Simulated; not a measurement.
## Te$_{3}$As$_{2}$: Li interstitial

Level of theory: DFT PBEsol, scalar-relativistic, plane waves, PAW. Settings: 420 eV cutoff, 2×2×2 k-mesh, shifted by half a step, Gaussian smearing of 0.02 eV, collinear spin.

Host crystal, relaxed:

```
Te As
1.0
     7.07092   -2.01272   -0.06306
     7.07092    2.01272   -0.06306
    -0.95456    0.00000    9.69512
Te As
6 4
Direct
  0.02938 0.02938 0.28551
  0.97062 0.97062 0.71449
  0.78165 0.78165 0.34071
  0.21835 0.21835 0.65929
  0.37661 0.37661 0.03810
  0.62339 0.62339 0.96190
  0.20048 0.20048 0.14151
  0.79952 0.79952 0.85849
  0.61544 0.61544 0.44782
  0.38456 0.38456 0.55218
```

Supercell of 30 atoms, rows in host cell vectors: -1 2 0; 2 -1 0; 0 0 -1. Atoms relax at the host's cell, keeping the symmetry that the supercell leaves at the site. The cell is small, so energies carry finite-size errors of tenths of an eV. The host's Kohn–Sham gap is 0.22 eV.

Spin-orbit coupling is left out, which matters for the bands and energies of heavy elements. The starting moments were lost, and the run ended without a moment.

Defect: Li interstitial, charge 0.

Command:

```bash
dft run input.yaml --threads 4 --pin off --max-ram 10240MiB --backend cpu --events-out ev --progress --plain --runs-dir out
```

The input:

```yaml
crystal:
  lattice:
    - [7.0709225405, 6.038150885, -0.0630632503]
    - [7.0709225405, -6.038150885, -0.0630632503]
    - [0.9545624239, 0.0, -9.6951203661]
  atoms:
    - { symbol: Te, position: [0.0293794659, 0.0293794659, 0.7144853018] }
    - { symbol: Te, position: [0.6960461326, 0.3627127993, 0.7144853018], spin: 0.143 }
    - { symbol: Te, position: [0.3627127993, 0.6960461326, 0.7144853018], spin: 0.143 }
    - { symbol: Te, position: [0.9706205341, 0.9706205341, 0.2855146982] }
    - { symbol: Te, position: [0.6372872007, 0.3039538674, 0.2855146982] }
    - { symbol: Te, position: [0.3039538674, 0.6372872007, 0.2855146982] }
    - { symbol: Te, position: [0.781652741, 0.781652741, 0.6592863656] }
    - { symbol: Te, position: [0.4483194076, 0.1149860743, 0.6592863656], spin: 0.143 }
    - { symbol: Te, position: [0.1149860743, 0.4483194076, 0.6592863656], spin: 0.143 }
    - { symbol: Te, position: [0.218347259, 0.218347259, 0.3407136344] }
    - { symbol: Te, position: [0.8850139257, 0.5516805924, 0.3407136344] }
    - { symbol: Te, position: [0.5516805924, 0.8850139257, 0.3407136344] }
    - { symbol: Te, position: [0.3766068207, 0.3766068207, 0.961898579], spin: 0.143 }
    - { symbol: Te, position: [0.0432734873, 0.709940154, 0.961898579] }
    - { symbol: Te, position: [0.709940154, 0.0432734873, 0.961898579] }
    - { symbol: Te, position: [0.6233931793, 0.6233931793, 0.038101421] }
    - { symbol: Te, position: [0.290059846, 0.9567265127, 0.038101421] }
    - { symbol: Te, position: [0.9567265127, 0.290059846, 0.038101421] }
    - { symbol: As, position: [0.2004828047, 0.2004828047, 0.8584854519] }
    - { symbol: As, position: [0.8671494714, 0.5338161381, 0.8584854519] }
    - { symbol: As, position: [0.5338161381, 0.8671494714, 0.8584854519] }
    - { symbol: As, position: [0.7995171953, 0.7995171953, 0.1415145481] }
    - { symbol: As, position: [0.4661838619, 0.1328505286, 0.1415145481] }
    - { symbol: As, position: [0.1328505286, 0.4661838619, 0.1415145481] }
    - { symbol: As, position: [0.6154447437, 0.6154447437, 0.5521830224] }
    - { symbol: As, position: [0.2821114103, 0.948778077, 0.5521830224] }
    - { symbol: As, position: [0.948778077, 0.2821114103, 0.5521830224] }
    - { symbol: As, position: [0.3845552563, 0.3845552563, 0.4478169776], spin: 0.143 }
    - { symbol: As, position: [0.051221923, 0.7178885897, 0.4478169776] }
    - { symbol: As, position: [0.7178885897, 0.051221923, 0.4478169776] }
    - { symbol: Li, position: [0.4166666667, 0.3958333333, 0.7], spin: 0.143 }
  host:
    lattice:
      - [7.0709225405, -2.0127169617, -0.0630632503]
      - [7.0709225405, 2.0127169617, -0.0630632503]
      - [-0.9545624239, 0.0, 9.6951203661]
    atoms:
      - { symbol: Te, position: [0.0293794659, 0.0293794659, 0.2855146982] }
      - { symbol: Te, position: [0.9706205341, 0.9706205341, 0.7144853018] }
      - { symbol: Te, position: [0.781652741, 0.781652741, 0.3407136344] }
      - { symbol: Te, position: [0.218347259, 0.218347259, 0.6592863656] }
      - { symbol: Te, position: [0.3766068207, 0.3766068207, 0.038101421] }
      - { symbol: Te, position: [0.6233931793, 0.6233931793, 0.961898579] }
      - { symbol: As, position: [0.2004828047, 0.2004828047, 0.1415145481] }
      - { symbol: As, position: [0.7995171953, 0.7995171953, 0.8584854519] }
      - { symbol: As, position: [0.6154447437, 0.6154447437, 0.4478169776] }
      - { symbol: As, position: [0.3845552563, 0.3845552563, 0.5521830224] }
basis:
  ecutwfc: 420
  xc_grid: 2
kpoints:
  mp_grid: { grid: [2, 2, 2], shift: [0.5, 0.5, 0.5] }
hamiltonian:
  xc: pbesol
scf:
  occupations: { method: gaussian, width: 0.02 }
output:
  forces: true
  stress: false
  eigenvalues: true
  populations: true
  charged_corrections: { defect_position: [0.41666667, 0.39583333, 0.7] }
  write_density: true
  write_potential: true
  elf: true
  volumetric_format: npy
magnetization:
  spin_polarized: true
relax:
  adjacent_minimum: "off"
  f_tol: 0.025
  max_steps: 45
```

From the output:

```
Warning: RAYON_NUM_THREADS=4 ignored (pool sized by the plan → 4); use --threads N
Crystal: 31 atoms, lattice volume = 827.145 Å³
Basis set: ecut = 420 eV, 16183 PW (Γ), exchange–correlation on 128×128×144 points (8 copies of the dense FFT grid, shifted against one another)
Bands: 284, of which v1, the nominal top of the filled ones, is band 236 counted from 1 (235 counted from 0)
Symmetry: 1 space group operations
Space group: P1 (ITA 1), of the structure as read, at distance tolerance 9.4e-5 Å
k-points: 4 of 8 (time reversal used)
relax step   1: F+E_penalty+E_count = -182187.28266098 eV  Δ(F+E_penalty+E_count) = +0.000e0 eV  max|allowed force component| = 8.416e-1 eV/Å  Δτ_max = 0.0000 Å
relax step   2: F+E_penalty+E_count = -182187.51587272 eV  Δ(F+E_penalty+E_count) = -2.332e-1 eV  max|allowed force component| = 3.544e-1 eV/Å  Δτ_max = 0.1947 Å
relax step   3: F+E_penalty+E_count = -182187.58945121 eV  Δ(F+E_penalty+E_count) = -7.358e-2 eV  max|allowed force component| = 9.393e-2 eV/Å  Δτ_max = 0.0630 Å
relax step   4: F+E_penalty+E_count = -182187.59899444 eV  Δ(F+E_penalty+E_count) = -9.543e-3 eV  max|allowed force component| = 1.120e-1 eV/Å  Δτ_max = 0.1374 Å
relax step   5: F+E_penalty+E_count = -182187.60403169 eV  Δ(F+E_penalty+E_count) = -5.037e-3 eV  max|allowed force component| = 2.037e-2 eV/Å  Δτ_max = 0.0578 Å
relax step   6: F+E_penalty+E_count = -182187.60403172 eV  Δ(F+E_penalty+E_count) = -3.137e-8 eV  max|allowed force component| = 2.036e-2 eV/Å  Δτ_max = 0.0000 Å
SCF converged after 2 iterations
Free energy (F): -182187.604032 eV
E sigma→0 (E₀):  -182187.604032 eV
Fermi energy:    10.480672 eV
```

The relaxation gained 0.32 eV in 6 steps. It took 12 min on 4 threads of Arm Neoverse V2, on a shared host, peak memory 4.7 GiB.